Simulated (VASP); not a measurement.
InPt3 (Yixunite) under changes of volume

One of the cells (16.174 Å³/atom); the others are scaled copies at fixed shape and fractional positions:

```xyz
4
Lattice="4.0144 0.0000 0.0000 0.0000 4.0144 0.0000 0.0000 0.0000 4.0144" Properties=species:S:1:pos:R:3 pbc="T T T"
Pt    2.0072    0.0000    2.0072
Pt    0.0000    2.0072    2.0072
Pt    2.0072    2.0072    0.0000
In    0.0000    0.0000    0.0000
```

```yaml
Program: VASP 6.6.1
Functional: PBEsol
Potentials_or_basis: VASP PAW PBE potentials, release 64 (Pt, In_d)
Cutoff: 520 eV
k_mesh: 7 × 7 × 7
Occupations: fermi-dirac, width 0.05 eV
Spin: no spin polarisation
```

```tsv
volume (Å³/atom)	energy over the lowest point (meV/atom)	pressure (GPa)
14.905	?	?
15.222	20.90	11.4
15.539	3.82	5.8
16.174	0.00	-3.6
16.491	10.92	-7.5
16.808	29.06	-10.9
```

Q: What does the run at 14.905 Å³/atom give?

A: Energy over the lowest point 49.92 meV/atom; pressure 17.8 GPa.

Worked out: A Birch-Murnaghan fit of order 3 (a polynomial in V^(-2/3)) to the other rows has its minimum at 15.92 Å³/atom with B0 = V·E''(V) = 230 GPa and B' = 5.3. It gives 49.90 meV/atom at 14.905 Å³/atom, against the run's 49.92, and -dE/dV = 17.9 GPa, against 17.8.

Energies are extrapolated to zero smearing.

Caveats: the PAW data sets were made with another functional, which shifts forces and pressure a little.

Time and hardware: 6 timed runs behind this (PBEsol equation of state; inputs of 4 atoms) took 35 to 55 s of wall time each (median 40 s), on one MPI rank of Intel Xeon Platinum 8259CL (Skylake/Cascade Lake). Launch command: `mpirun -np 1 vasp_std > vasp.out`. The hosts were shared with other jobs, which can slow a run.
